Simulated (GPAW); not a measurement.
## InP: equation of state with BLYP

The system is InP.

```
In P
1.0
     0.00000    2.93050    2.93050
     2.93050    0.00000    2.93050
     2.93050    2.93050    0.00000
In P
1 1
Direct
  0.00000 0.00000 0.00000
  0.25000 0.25000 0.25000
```

| Property | Result |
| --- | --- |
| Program | GPAW 26.7.0 |
| Task | equation of state |
| Functional | BLYP |
| Potentials or basis | PAW data sets generated in the run's folder for this functional |
| Cutoff | 600 eV |
| Basis | pw |
| k mesh | 6 × 6 × 6 |
| Occupations | fermi-dirac, width 0.05 eV |
| Spin | no spin polarisation |

| Quantity | Value |
| --- | --- |
| Equilibrium volume | 27.85 Å³/atom (rough: see the caveat) |
| Bulk modulus | 50 GPa (rough) |

Energy against volume, from the lowest point:
| volume (Å³/atom) | energy (meV/atom) |
| --- | --- |
| 23.657 | 126.17 |
| 24.160 | 91.71 |
| 24.663 | 63.38 |
| 25.167 | 40.57 |
| 25.670 | 22.74 |
| 26.173 | 9.37 |
| 26.677 | 0.00 |

Run time: 65 s on 1 thread of Arm Neoverse V1 (shared host), peak memory 0.24 GiB.

Caveat: the minimum lies near or beyond the end of the volumes run.
